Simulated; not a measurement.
Sn, DFT, r2SCAN, all-electron PAW with datasets made for the crystal, scalar-relativistic, run on 1 thread of Arm Neoverse V1 on a shared host.

The cell is the one relaxed in the Materials Project (mp-117), not relaxed further here; entries there can be hypothetical. The listed cell was then made from it by scaling, straining or moving an atom.

Command: `dft run input.yaml --threads 1 --pin off --max-ram 2048MiB --backend cpu --events-out ev --progress --plain --runs-dir out`

```yaml
crystal:
  lattice:
    - [0.0, 3.2292984931, 3.2292984931]
    - [3.2292984931, 0.0, 3.2292984931]
    - [3.2292984931, 3.2292984931, 0.0]
  atoms:
    - { symbol: Sn, position: [0.5, 0.5, 0.5] }
    - { symbol: Sn, position: [0.75, 0.75, 0.75] }
kpoints:
  mp_grid: { grid: [9, 9, 9] }
scf:
  occupations: { method: fermi_dirac, width: 0.08 }
hamiltonian:
  xc: r2scan
  pseudopotentials: { kind: all_electron, datasets: crystal }
output:
  forces: true
  stress: true
  eigenvalues: true
  efg: { contact_densities: true }
```

Q: How large is the problem that the program sets up?

A: 35 irreducible k-points, 537 plane waves at Γ, 19 bands.

Q: About how long does it take?

A: 10 s of wall time for 9 SCF iterations. Times on shared machines scatter by tens of per cent.

Q: And the same cell and mesh by all-electron LAPW, asked for forces, stress, eigenvalues, on the same hardware?

A: 15 s.

Q: And the same cell and mesh by PAW with the default files, asked for forces, stress, eigenvalues, efg, write_density, write_potential, elf, on the same hardware?

A: 9.8 s.
